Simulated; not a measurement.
A run of the program is set up as follows.

Contents of input.yaml:

```yaml
crystal:
  lattice:
    - [0.0, -2.11656, -2.11656]
    - [-2.11656, 0.0, -2.11656]
    - [2.11656, 2.11656, -4.23312]
  atoms:
    - { symbol: Cu, position: [0.50388754, 0.47698801, 0.4880064] }
    - { symbol: Cu, position: [0.00388754, 0.97698801, 0.9880064] }
    - { symbol: O, position: [0.74611246, 0.77301199, 0.7619936] }
    - { symbol: O, position: [0.24611246, 0.27301199, 0.2619936] }
hamiltonian:
  xc: pbe
  pseudopotentials: { kind: paw, accuracy: standard }
kpoints:
  mp_grid: { grid: [10, 10, 6] }
scf:
  occupations: { method: fermi_dirac, width: 0.05 }
output:
  forces: true
  stress: true
  eigenvalues: true
relax:
  f_tol: 0.01
  max_steps: 40
  cell: { stress_tol: 0.05 }
```

Potentials or basis: SSSP efficiency PAW.

The run is started by

```sh
$ dft run input.yaml --threads 2 --pin off --max-ram 5632MiB --backend cpu --events-out ev --progress --plain --runs-dir out
```

Estimate the band gap on the k mesh.

none (metal or under the smearing width).

What does it give for the space group after relaxing (to 0.05 Å)?

Fm-3m (No. 225).

Final structure:
```xyz
4
Lattice="0.0004 -2.1242 -2.1185 -2.1232 0.0001 -2.1182 2.1251 2.1253 -4.2384" Properties=species:S:1:pos:R:3 pbc="T T T"
Cu    0.0011    0.0006   -4.2375
Cu    0.0019    2.1254   -6.3566
O     0.0017    0.0009   -6.3563
O     0.0006    0.0003   -2.1188
```

Caveat: the run has no spin polarisation; semilocal functionals often make such compounds metallic where correlation or magnetic order opens a gap, which also shifts bond lengths.

The PBE cell relaxation behind this (4 atoms in its input) took 4.4 min of wall time on 2 threads of Arm Neoverse V2, with a peak memory of 1.4 GiB. The host was shared, so the time is rough. The program was a development build.
